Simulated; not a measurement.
BaSrO2: do energies and stresses tell the same story?

Level of theory: DFT PBE, scalar-relativistic, plane waves, PAW.

Settings: cutoff 420 eV, Γ-centred mesh 8×8×6 on the computed 4-atom cell, Gaussian smearing of 0.02 eV; no spin polarisation.

Relaxed cell: P4/mmm, a = 3.822 Å, b = 3.822 Å, c = 5.399 Å, α = 90.00°, β = 90.00°, γ = 90.00°, 4 atoms in the primitive cell. Whether it is the stable form of this composition wasn't checked.

Energies at zero smearing and pressures from the stress tensor, at volumes with shape and atoms relaxed:
```tsv
V (Å³/atom)	E − E(first) (meV/atom)	P (GPa)
17.354	0.00	12.86
17.946	-39.79	8.79
18.537	-65.73	5.36
19.129	-80.05	2.46
19.721	-84.45	0.00
20.312	-80.47	-2.09
20.904	-69.42	-3.85
21.693	-45.52	-5.79
```

Question: Check P = −dE/dV between neighbouring volumes, and get the bulk modulus from the pressures alone.

Answer: With 1 eV/Å³ = 160.2 GPa:
```csv
middle V (Å³/atom),−ΔE/ΔV (GPa),mean P (GPa)
17.650,10.775,10.827
18.242,7.026,7.078
18.833,3.878,3.908
19.425,1.190,1.227
20.016,-1.076,-1.044
20.608,-2.993,-2.969
21.298,-4.854,-4.823
```

The two differ by 0.05 GPa at most. The mean of two end pressures misses the average over a step by about ΔV² P″/12, up to 0.06 GPa here; with that taken off 0.01 GPa remains. Around V = 19.721 Å³/atom, the two neighbours give B = −V ΔP/ΔV = 19.721 × 4.54 / 1.183 = 75.7 GPa, against B0 = 75.3 GPa from the Birch–Murnaghan fit of the energies.

Wall time of the runs with 4 atoms in the input, where recorded: PBE fixed-volume relaxation (7 runs), 12 to 16 s each; PBE single point, 37 s; PBE cell relaxation, 49 s. They ran on one thread of Arm Neoverse V1. Launch command: `dft run input.yaml --threads 1 --pin off --max-ram 2560MiB --backend cpu --events-out ev --progress --plain --runs-dir out`. Each time covers all that its run computed. The hosts were shared, and the program was a development build.
